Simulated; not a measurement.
# In2O3 with Cr replacing In — gradients and hyperfine constants around a point defect

Defect: Cr replacing In, neutral cell, 40 atoms; a supercell of In2O3 (corundum type, R-3c) built from a COD entry, with all atoms left at the host's positions.

Space group R3:H (No. 146); a = 10.9740, c = 14.5100 Å, γ = 120.00°.

```csv
site,Wyckoff,site symmetry,x,y,z
Cr,3a,3.,0.0000,0.0000,0.3573
In2,9b,1,0.1667,0.8333,0.6906
In5,3a,3.,0.0000,0.0000,0.1427
In6,9b,1,0.1667,0.8333,0.4760
In9,3a,3.,0.0000,0.0000,0.6427
In10,9b,1,0.8333,0.1667,0.3094
In13,3a,3.,0.0000,0.0000,0.8573
In14,9b,1,0.8333,0.1667,0.5240
O17,9b,1,0.8157,0.9823,0.5833
O18,9b,1,0.3157,0.4823,0.5833
O19,9b,1,0.1490,0.1490,0.2500
O20,9b,1,0.3157,0.9823,0.5833
O29,9b,1,0.1843,0.0177,0.4167
O30,9b,1,0.6843,0.5177,0.4167
O31,9b,1,0.8510,0.8510,0.7500
O32,9b,1,0.6843,0.0177,0.4167
```

One atom of each set is listed; the run and its k-mesh use a cell of 40 atoms with edges of 7.97, 7.97, 7.97 Å.

Level of theory: DFT, PBE, plane waves and PAW, scalar-relativistic, collinear spin, 420 eV cutoff, Γ-centred 3×3×3 k-points, Fermi–Dirac smearing 0.01 eV. Start moments as typed (μB): 3 on each Cr, none on the rest.

Conventions: |V_zz| ≥ |V_yy| ≥ |V_xx|, η = (V_xx − V_yy)/V_zz, C_Q = eQV_zz/h.

Moments used: Q(53Cr) = -150.0 mb; Q(17O) = -25.58 mb; Q(115In) = 772.0 mb.

A_iso = (2μ₀/3) g_e μB g_N μN ρ_s(0)/(2S h), the Fermi-contact part, from the all-electron spin density at the nucleus; none is given for heavy atoms that carry spin.

The last gradient column comes from a run on the pure host: its own cell of 10 atoms at the same lattice, PBE, 6×6×6 k-points, atoms as given. Small differences can come from the two k-meshes. Its pressure is 8 GPa.

Problem. List the sites by distance from the defect with their parameters.

Solution. The cell carries 3 unpaired electrons (S = 3/2).

```json
{"site": "Cr", "atoms alike": "1", "distance (Å)": "0.00", "V_zz (10²¹ V/m²)": "0.030", "η": "0.00", "C_Q (MHz)": "-0.109", "V_zz (η) in the pure host": "In 4.85 (0.00)", "m (μB)": "2.58", "A_iso (MHz)": "29.1 (53Cr)"}
{"site": "O29", "atoms alike": "3", "distance (Å)": "2.12", "V_zz (10²¹ V/m²)": "-4.65", "η": "0.58", "C_Q (MHz)": "2.87", "V_zz (η) in the pure host": "-4.54 (0.54)", "m (μB)": "-0.01", "A_iso (MHz)": "-0.4 (17O)"}
{"site": "O19", "atoms alike": "3", "distance (Å)": "2.26", "V_zz (10²¹ V/m²)": "-4.34", "η": "0.55", "C_Q (MHz)": "2.68", "V_zz (η) in the pure host": "-4.54 (0.54)", "m (μB)": "-0.02", "A_iso (MHz)": "-0.8 (17O)"}
{"site": "In5", "atoms alike": "1", "distance (Å)": "3.11", "V_zz (10²¹ V/m²)": "4.68", "η": "0.00", "C_Q (MHz)": "87.3", "V_zz (η) in the pure host": "4.85 (0.00)", "m (μB)": "0.00", "A_iso (MHz)": "9.1 (115In)"}
{"site": "In10", "atoms alike": "3", "distance (Å)": "3.24", "V_zz (10²¹ V/m²)": "4.87", "η": "0.02", "C_Q (MHz)": "91.0", "V_zz (η) in the pure host": "4.85 (0.00)", "m (μB)": "0.00", "A_iso (MHz)": "24.2 (115In)"}
{"site": "In6", "atoms alike": "3", "distance (Å)": "3.61", "V_zz (10²¹ V/m²)": "4.84", "η": "0.02", "C_Q (MHz)": "90.3", "V_zz (η) in the pure host": "4.85 (0.00)", "m (μB)": "0.00", "A_iso (MHz)": "20.4 (115In)"}
{"site": "O32", "atoms alike": "3", "distance (Å)": "3.67", "V_zz (10²¹ V/m²)": "-4.46", "η": "0.54", "C_Q (MHz)": "2.76", "V_zz (η) in the pure host": "-4.54 (0.54)", "m (μB)": "0.00", "A_iso (MHz)": "-0.4 (17O)"}
{"site": "O17", "atoms alike": "3", "distance (Å)": "3.81", "V_zz (10²¹ V/m²)": "-4.62", "η": "0.55", "C_Q (MHz)": "2.86", "V_zz (η) in the pure host": "-4.54 (0.54)", "m (μB)": "0.00", "A_iso (MHz)": "-0.6 (17O)"}
{"site": "In14", "atoms alike": "3", "distance (Å)": "3.99", "V_zz (10²¹ V/m²)": "4.70", "η": "0.11", "C_Q (MHz)": "87.8", "V_zz (η) in the pure host": "4.85 (0.00)", "m (μB)": "0.00", "A_iso (MHz)": "28.4 (115In)"}
{"site": "In9", "atoms alike": "1", "distance (Å)": "4.14", "V_zz (10²¹ V/m²)": "4.88", "η": "0.00", "C_Q (MHz)": "91.1", "V_zz (η) in the pure host": "4.85 (0.00)", "m (μB)": "0.00", "A_iso (MHz)": "1.8 (115In)"}
{"site": "O20", "atoms alike": "3", "distance (Å)": "4.15", "V_zz (10²¹ V/m²)": "-4.53", "η": "0.57", "C_Q (MHz)": "2.80", "V_zz (η) in the pure host": "-4.54 (0.54)", "m (μB)": "0.00", "A_iso (MHz)": "-1.1 (17O)"}
{"site": "O30", "atoms alike": "3", "distance (Å)": "4.42", "V_zz (10²¹ V/m²)": "-4.62", "η": "0.51", "C_Q (MHz)": "2.85", "V_zz (η) in the pure host": "-4.54 (0.54)", "m (μB)": "0.00", "A_iso (MHz)": "-0.1 (17O)"}
{"site": "O18", "atoms alike": "3", "distance (Å)": "5.12", "V_zz (10²¹ V/m²)": "-4.51", "η": "0.55", "C_Q (MHz)": "2.79", "V_zz (η) in the pure host": "-4.54 (0.54)", "m (μB)": "0.00", "A_iso (MHz)": "-0.1 (17O)"}
{"site": "In13", "atoms alike": "1", "distance (Å)": "6.78", "V_zz (10²¹ V/m²)": "4.85", "η": "0.00", "C_Q (MHz)": "90.5", "V_zz (η) in the pure host": "4.85 (0.00)", "m (μB)": "0.00", "A_iso (MHz)": "1.0 (115In)"}
```

The nearest sites are listed, then the nearest (where missing) and the farthest of each element: 14 of 16 sites, with |V_zz| up to 4.82 on the others.

Against the pure host, among the host's own atoms, the gradient tensor moves most on O19 at 2.26 Å, by 1.76 along its most changed direction (V_zz from -4.54 to -4.34); on In13, the farthest listed (6.78 Å), it moves by 0.00.

The impurity has 6 O at 2.12–2.26 Å.

The defect repeats with the cell of 40 atoms, so it feels its images. In14, O30, O18 and In13 lie about as near to a second image as to the first, so V_zz and η there (zeros too) aren't those beside a lone defect. Without spin–orbit coupling (the program notes it for In) the gradients can shift by some per cent, and by up to a factor of two as the program warns. With a gap of 0.6 eV on this mesh, small gradients can still move by 0.1 × 10²¹ V/m² or more as the k-mesh gets denser. The cell keeps the host's lattice, and with the defect in it the PBE pressure is 6 GPa. The neighbours have not yet relaxed around the defect (largest force 1.7 eV/Å), and relaxing can change the values around it severalfold. Semilocal functionals spread defect spins too far and underestimate core polarisation. Measured constants also hold orbital terms, which on transition-metal ions can be as large as the contact part and opposite in sign.

Of two timed runs behind this (inputs of 10 to 40 atoms), the shorter took 34 s of wall time and the longer 2 min, on 1 to 4 threads of Arm Neoverse N1 or Arm Neoverse V1. Launch command of the longer: `dft run input.yaml --threads 4 --pin off --max-ram 8192MiB --backend cpu --events-out ev --progress --plain --runs-dir out`. The machines were shared, and the program was a development build.
